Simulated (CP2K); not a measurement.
A run of CP2K 2026.2 is set up as follows.

caf2_vcrelax.inp

```
&GLOBAL
  PROJECT caf2_vcrelax
  RUN_TYPE CELL_OPT
  PRINT_LEVEL LOW
&END GLOBAL
&FORCE_EVAL
  METHOD QS
  STRESS_TENSOR ANALYTICAL
  &DFT
    BASIS_SET_FILE_NAME BASIS_MOLOPT_UZH
    POTENTIAL_FILE_NAME POTENTIAL_UZH
    &MGRID
      CUTOFF 750
      REL_CUTOFF 60
      NGRIDS 5
    &END MGRID
    &QS
      METHOD GPW
      EPS_DEFAULT 1.0E-10
      EXTRAPOLATION USE_PREV_P
    &END QS
    &KPOINTS
      SCHEME MONKHORST-PACK 7 7 9
      GAMMA_CENTERED T
    &END KPOINTS
    &SCF
      SCF_GUESS ATOMIC
      EPS_SCF 1.0E-6
      MAX_SCF 100
      ADDED_MOS 12
      CHOLESKY OFF
      EPS_EIGVAL 1.0E-7
      &DIAGONALIZATION ON
        ALGORITHM STANDARD
      &END DIAGONALIZATION
      &MIXING ON
        METHOD BROYDEN_MIXING
        ALPHA 0.4
        BETA 1.5
        NBUFFER 8
      &END MIXING
      &SMEAR ON
        METHOD FERMI_DIRAC
        ELECTRONIC_TEMPERATURE [K] 580.226
      &END SMEAR
    &END SCF
    &XC
      &XC_FUNCTIONAL
        &GGA_X_PBE_R
        &END GGA_X_PBE_R
        &GGA_C_PBE
        &END GGA_C_PBE
      &END XC_FUNCTIONAL
    &END XC
    &PRINT
      &KPOINTS ON
      &END KPOINTS
      &MULLIKEN ON
        &EACH
          CELL_OPT 0
        &END EACH
        ADD_LAST NUMERIC
      &END MULLIKEN
      &MO ON
        ENERGIES T
        OCCUPATION_NUMBERS T
        &EACH
          QS_SCF 0
          CELL_OPT 0
        &END EACH
        ADD_LAST NUMERIC
      &END MO
    &END PRINT
  &END DFT
  &SUBSYS
    &CELL
      ABC 3.7495730000 3.7495730000 3.0228940000
      ALPHA_BETA_GAMMA 90.0000000000 90.0000000000 90.0000000000
      PERIODIC XYZ
    &END CELL
    &COORD
      Ca  0.0000000000 0.0000000000 1.5114470000
      F   1.8747865000 0.0000000000 0.0000000000
      F   0.0000000000 1.8747865000 0.0000000000
    &END COORD
    &KIND Ca
      BASIS_SET TZVP-MOLOPT-PBE-GTH-q10
      POTENTIAL GTH-PBE-q10
    &END KIND
    &KIND F
      BASIS_SET TZVP-MOLOPT-PBE-GTH-q7
      POTENTIAL GTH-PBE-q7
    &END KIND
    &PRINT
      &ATOMIC_COORDINATES ON
      &END ATOMIC_COORDINATES
      &CELL ON
      &END CELL
    &END PRINT
  &END SUBSYS
  &PRINT
    &FORCES ON
    &END FORCES
    &STRESS_TENSOR ON
    &END STRESS_TENSOR
  &END PRINT
&END FORCE_EVAL
&MOTION
  &CELL_OPT
    OPTIMIZER BFGS
    MAX_ITER 40
    MAX_FORCE [eV*angstrom^-1] 0.03
    RMS_FORCE [eV*angstrom^-1] 0.03
    MAX_DR 1.0E-2
    RMS_DR 1.0E-2
    EXTERNAL_PRESSURE [bar] 0.0
    PRESSURE_TOLERANCE [bar] 200
    KEEP_SPACE_GROUP T
  &END CELL_OPT
  &PRINT
    &TRAJECTORY ON
    &END TRAJECTORY
    &CELL ON
    &END CELL
    &FORCES ON
    &END FORCES
    &STRESS ON
    &END STRESS
    &RESTART OFF
    &END RESTART
    &RESTART_HISTORY OFF
    &END RESTART_HISTORY
  &END PRINT
&END MOTION
```

Potentials or basis: POTENTIAL_UZH Ca GTH-PBE-q10, F GTH-PBE-q7; TZVP-MOLOPT-PBE-GTH basis.

Run with:

```sh
$ OMP_NUM_THREADS=1 cp2k.psmp -i caf2_vcrelax.inp -o caf2_vcrelax.out
```

**Question.** Predict the Mulliken charges.

**Answer.** Ca +1.47; F -0.73 e.

**Question.** Estimate the relaxed cell.

**Answer.** a = 3.808 Å, b = 3.808 Å, c = 3.081 Å, α = 90.00°, β = 90.00°, γ = 90.00°.

**Question.** Estimate the band gap on the k mesh.

**Answer.** 5.27 eV, indirect (least direct gap 5.78 eV).

The path:
| step | energy change (eV) | largest force (eV/Å) | volume (Å³) |
| --- | --- | --- | --- |
| 1 | 0.0000 | 0.0000 | 42.50 |
| 2 | -0.0025 | 0.0000 | 42.61 |
| 3 | -0.0224 | 0.0000 | 44.33 |
| 4 | -0.0226 | 0.0003 | 44.47 |
| 5 | -0.0228 | 0.0002 | 44.56 |
| 6 | -0.0232 | 0.0000 | 44.71 |
| 7 | -0.0235 | 0.0180 | 44.79 |
| 8 | -0.0237 | 0.0178 | 44.75 |
| 9 | -0.0238 | 0.0200 | 44.69 |
| 10 | -0.0238 | 0.0177 | 44.67 |
| 11 | -0.0238 | 0.0177 | 44.67 |

Caveat: the potentials were made for another functional, which shifts forces and pressure; an odd mesh through Γ misses points on the zone boundary, where band edges often lie; the basis of atomic orbitals isn't converged, which shifts pressures, moduli and gaps. As with any semilocal functional, this revPBE gap is likely too small.

Time and hardware: the revPBE cell relaxation behind this (3 atoms in its input) took 5 min of wall time on one thread of Arm Neoverse V2. The host was shared, so the time is rough.
